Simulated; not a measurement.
CdCu₂GeSe₄: experiment and calculation

**Measured values to compare with.**

From “Specific features of band structure and optical anisotropy of Cu2CdGeSe4 quaternary compounds”, 2013, arxiv:1311.6753, for a bulk crystal of CdCu2GeSe4: lattice constant a 5.7482 ± 0.0002 Å; lattice constant c 11.0533 ± 0.0003 Å; band gap 1.2 eV (direct) at 300 K.

How close the calculation comes is told below.

Method: DFT r2SCAN, scalar-relativistic, plane waves, PAW.

Cutoff 500 eV; k points 10×10×10 on the computed 8-atom cell (Γ-centred); Gaussian smearing, width 0.01 eV; no spin polarisation.

Relaxed structure, symmetry kept:

```
Cd Cu Ge Se
1.0
    -2.88711    2.88711    5.54101
     2.88711   -2.88711    5.54101
     2.88711    2.88711   -5.54101
Cd Cu Ge Se
1 2 1 4
Direct
  0.00000 0.00000 0.00000
  0.25000 0.75000 0.50000
  0.75000 0.25000 0.50000
  0.50000 0.50000 0.00000
  0.40465 0.40465 0.53875
  0.59535 0.13409 0.00000
  0.86591 0.86591 0.46125
  0.13409 0.59535 0.00000
```

| Item | Value |
| --- | --- |
| Space group | I-42m (No. 121) |
| Volume per atom | 23.09 Å³ |
| Formation energy from the elements' standard states (uncorrected) | -0.418 eV/atom |
| Generalised Kohn–Sham band gap | 0.16 eV |
| Löwdin character of the top 1 eV of the valence band | Cu 3d 52 %, Se 4p 41 % |
| Löwdin character of the lowest 1 eV of the conduction band | Se 4p 50 %, Ge 4s 24 %, unprojected 6 % |
| Bader charges (e) | Cd (1 in the cell) 0.81, Cu (2 in the cell) 0.42, Ge (1 in the cell) 0.97, Se (4 in the cell) -0.65 |

A ferromagnetic start lost its moments in a first run, so spin was left out; other magnetic orders weren't tried.

Measured lattice constant a of CdCu2GeSe4: 5.7482 Å (quoted in the paper above). This calculation gives 5.774 Å (+0.5 %). Against the measured lattice constant c of CdCu2GeSe4, 11.0533 Å (quoted in the paper above), the calculated 11.082 Å is off by +0.3 %. The calculation is for 0 K without zero-point motion. Measured band gap of CdCu2GeSe4: 1.2 eV (direct; 300 K; the paper above). This calculation gives 0.16 eV (-1.04 eV). So large a miss may mean another phase, state or a wrong row. Kohn–Sham gaps of semilocal functionals fall short of measured ones as a rule; spin-orbit coupling, left out here, would usually lower the calculated gap of a compound with heavy elements.

Cost: 1 run of about 20 core-minutes, on Intel Xeon Platinum 8488C (Sapphire Rapids) (shared hosts).